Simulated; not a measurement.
Theory: DFT PBE, scalar-relativistic, plane waves, PAW. Settings: cutoff 420 eV, Γ-centred meshes spaced at most about 0.3 Å⁻¹, and about 0.25 Å⁻¹ or finer for metals (2π included), Gaussian smearing. No spin polarisation.

These are static total energies at zero pressure.

Two relaxed structures of GeAs:

A.

```xyz
2
Lattice="1.7176 -2.3533 0.0000 1.7176 2.3533 0.0000 0.0000 0.0000 4.7696" Properties=species:S:1:pos:R:3 pbc="T T T"
Ge    0.0000    0.0000    0.0000
As    1.7176    0.0000    2.3848
```

B.

```xyz
12
Lattice="3.8268 0.0000 0.0000 -1.8962 8.4350 0.0000 -0.0205 -2.8044 9.6307" Properties=species:S:1:pos:R:3 pbc="T T T"
Ge    0.0083    3.8188    1.9986
Ge    1.9017    1.8117    7.6321
Ge    0.0082    5.9914    0.7888
Ge    1.9019   -0.3608    8.8419
Ge    1.9213    6.1522    3.9325
Ge   -0.0112   -0.5216    5.6982
As    1.9218    2.2588    1.6891
As   -0.0117    3.3718    7.9417
As    1.9216    7.3022    1.7001
As   -0.0115   -1.6716    7.9306
As    0.0081    4.6010    4.3422
As    1.9020    1.0296    5.2885
```

**Question.** Which would you expect to be lower, and how large is the difference?

**Answer.** B is lower, by 0.40 eV/atom. A has Ge and As ordered on bcc sites, space group Cmmm (No. 65), 19.3 Å³/atom and no gap on its mesh; B has space group P-1 (No. 2), 25.9 Å³/atom and a gap of 0.62 eV. Counting As atoms around Ge (those within 1.25 times the shortest such distance or 1.15 times the sum of covalent radii; a plus sign parts nearer from farther groups; the shortest distance is added where it is long for a bond), A has Ge 4+4 from 2.9 Å and B has Ge 3. B holds Ge–Ge pairs (shortest 2.49 Å); in A the shortest Ge–Ge distance is 2.91 Å, near bonding range too. Origin: A, invented; B, reached from a Materials Project cell.

No dispersion correction is applied, so the spacing and binding between layers, chains or molecules are poorly described (P-1), and this can change margins and order among such cells. Kohn–Sham gaps at this level usually fall short of measured ones. In Cmmm an odd number of electrons in the primitive cell allows no gap without spin; a larger cell or a magnetic state could open one. Cells relaxed within their symmetry can be saddle points.
